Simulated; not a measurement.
Migration of O in BN

Level of theory: DFT PBE, scalar-relativistic, plane waves, PAW. Run with 420 eV cutoff, 2×2×2 k-mesh, Gaussian smearing of 0.02 eV, no spin polarisation.

In a supercell of 28 host sites, interstitial O hops to an equivalent place, moving 1.02 Å between the relaxed ends. Climbing-image nudged elastic band at fixed cell with images 0 (start) to 6 (end), the path measured over all atoms, converged to 0.05 eV/Å; the order of the saddle wasn't checked, and the small cell leaves errors of about a tenth of an eV.

Command:

```bash
dft run input.yaml --threads 4 --pin off --max-ram 10240MiB --backend cpu --events-out ev --progress --plain --runs-dir out
```

Input:

```yaml
crystal:
  lattice:
    - [1.2560905718, -6.5268380678, 0.0]
    - [-6.280452859, 2.1756126893, 0.0]
    - [0.0, 0.0, -8.3431635353]
  atoms:
    - { symbol: B, position: [0.6205856021, 0.5238833605, 0.749753172] }
    - { symbol: B, position: [0.3349701176, 0.6667065579, 0.7497021804] }
    - { symbol: B, position: [0.0493191657, 0.8098194277, 0.7494829172] }
    - { symbol: B, position: [0.4776141776, 0.0953258233, 0.7494232805] }
    - { symbol: B, position: [0.1921052398, 0.2380256805, 0.7498971635] }
    - { symbol: B, position: [0.9063231263, 0.3809632038, 0.7495723165] }
    - { symbol: B, position: [0.763629036, 0.9525499312, 0.7497484025] }
    - { symbol: B, position: [0.6555354765, 0.3268557966, 0.2899412289] }
    - { symbol: B, position: [0.3795286795, 0.4826016001, 0.2855396043] }
    - { symbol: B, position: [0.085673641, 0.6145391112, 0.2919398764] }
    - { symbol: B, position: [0.5170028044, 0.9028429347, 0.290741428] }
    - { symbol: B, position: [0.2313775991, 0.0373517913, 0.2466659237] }
    - { symbol: B, position: [0.9348596211, 0.1851440882, 0.2879551573] }
    - { symbol: B, position: [0.8037349755, 0.7570275539, 0.286877511] }
    - { symbol: "N", position: [0.6105987665, 0.5199976601, 0.288501307] }
    - { symbol: "N", position: [0.3258758355, 0.6641718145, 0.2922478699] }
    - { symbol: "N", position: [0.0378776133, 0.8005482734, 0.2826068509] }
    - { symbol: "N", position: [0.4709865254, 0.0905831491, 0.2836154141] }
    - { symbol: "N", position: [0.1804128855, 0.2408915713, 0.2711644645] }
    - { symbol: "N", position: [0.8941842292, 0.3758095067, 0.2976389042] }
    - { symbol: "N", position: [0.7544097759, 0.9476316072, 0.2898621252] }
    - { symbol: "N", position: [0.6682602211, 0.3334310217, 0.7496922546] }
    - { symbol: "N", position: [0.3825484424, 0.476308253, 0.7485312486] }
    - { symbol: "N", position: [0.0968379817, 0.6191348648, 0.7499463469] }
    - { symbol: "N", position: [0.5254385607, 0.9048606846, 0.7500536531] }
    - { symbol: "N", position: [0.2397095578, 0.0476082248, 0.7480119701] }
    - { symbol: "N", position: [0.953979909, 0.1906085749, 0.7482760084] }
    - { symbol: "N", position: [0.811098891, 0.7619869794, 0.7497285202] }
    - { symbol: O, position: [0.2014202105, 0.1554147187, 0.1066492341] }
basis:
  ecutwfc: 420
  xc_grid: 2
kpoints:
  mp_grid: { grid: [2, 2, 2], shift: [0.0, 0.0, 0.0] }
hamiltonian:
  xc: pbe
scf:
  occupations: { method: gaussian, width: 0.02 }
output:
  forces: true
neb:
  images: 5
  f_tol: 0.05
  max_iterations: 70
  order_check: false
  final_atoms:
    - { symbol: B, position: [0.6187520009, 0.5252140237, 0.7494829172] }
    - { symbol: B, position: [0.3332456052, 0.66800264, 0.7494232805] }
    - { symbol: B, position: [0.0476082248, 0.8110742083, 0.7495723165] }
    - { symbol: B, position: [0.4760214974, 0.0967933905, 0.7497484025] }
    - { symbol: B, position: [0.1905457481, 0.2397938451, 0.7498971635] }
    - { symbol: B, position: [0.9046880681, 0.3824165273, 0.749753172] }
    - { symbol: B, position: [0.7618648707, 0.9539778454, 0.7497021804] }
    - { symbol: B, position: [0.6715438746, 0.3324217073, 0.286877511] }
    - { symbol: B, position: [0.3912196372, 0.4797400935, 0.2466659237] }
    - { symbol: B, position: [0.101715632, 0.6143939656, 0.2899412289] }
    - { symbol: B, position: [0.5257284939, 0.8998741554, 0.290741428] }
    - { symbol: B, position: [0.2434273404, 0.0354298186, 0.2879551573] }
    - { symbol: B, position: [0.9459698284, 0.1826413651, 0.2855396043] }
    - { symbol: B, position: [0.8140323173, 0.7568488155, 0.2919398764] }
    - { symbol: "N", position: [0.6280231552, 0.5230436256, 0.2826068509] }
    - { symbol: "N", position: [0.3379882795, 0.666117662, 0.2836154141] }
    - { symbol: "N", position: [0.0527619218, 0.8040890082, 0.2976389042] }
    - { symbol: "N", position: [0.4809398214, 0.0924924544, 0.2898621252] }
    - { symbol: "N", position: [0.1876798573, 0.2252355999, 0.2711644645] }
    - { symbol: "N", position: [0.9085737684, 0.3763153921, 0.288501307] }
    - { symbol: "N", position: [0.764399614, 0.9474183066, 0.2922478699] }
    - { symbol: "N", position: [0.6665844492, 0.3348261974, 0.7497285202] }
    - { symbol: "N", position: [0.3809632038, 0.4778156187, 0.7480119701] }
    - { symbol: "N", position: [0.0951404069, 0.6205434851, 0.7496922546] }
    - { symbol: "N", position: [0.523710744, 0.9062921618, 0.7500536531] }
    - { symbol: "N", position: [0.2379628537, 0.0490856199, 0.7482760084] }
    - { symbol: "N", position: [0.9522631756, 0.1919544751, 0.7485312486] }
    - { symbol: "N", position: [0.8094365637, 0.7634174026, 0.7499463469] }
    - { symbol: O, position: [0.2731567098, 0.3317197775, 0.1066492341] }
```

Course of the band:

```
iteration largest band force (eV/Å) climbing image energies over image 0 (eV)
        1                      3.143            none  0.000 0.233 0.655 0.858 0.652 0.231 0.000
        2                      1.826            none  0.000 0.115 0.435 0.620 0.441 0.121 0.000
        3                      0.677            none  0.000 0.045 0.330 0.542 0.379 0.072 0.000
        4                      0.304               3  0.000 0.023 0.255 0.521 0.356 0.057 0.000
        5                      0.209               3  0.000 0.022 0.263 0.516 0.307 0.053 0.000
        6                      0.198               3  0.000 0.017 0.231 0.510 0.298 0.053 0.000
        7                      0.112               3  0.000 0.012 0.209 0.506 0.285 0.052 0.000
        8                      0.062               3  0.000 0.008 0.195 0.504 0.277 0.051 0.000
        9                      0.035               3  0.000 0.006 0.188 0.503 0.274 0.050 0.000
```

Final band:

```
image path (Å) E − E(0) (eV) O x (Å) O y (Å) O z (Å) force on O (eV/Å)
    0      0.00          0.000   -0.723   -0.977   -0.890               0.00
    1      0.34          0.006   -0.782   -1.022   -0.902               0.09
    2      0.68          0.188   -0.971   -1.017   -1.003               0.85
    3      1.02          0.503   -1.239   -1.021   -1.017               0.01
    4      1.30          0.274   -1.453   -1.031   -1.015               0.95
    5      1.57          0.050   -1.626   -1.038   -0.952               0.29
    6      1.84          0.000   -1.740   -1.061   -0.890               0.00
```

Barrier 0.50 eV. The run took 72 s on 4 threads of AMD EPYC 9R45 96-Core Processor (Zen 5), with other jobs on the host, peak memory 1.8 GiB.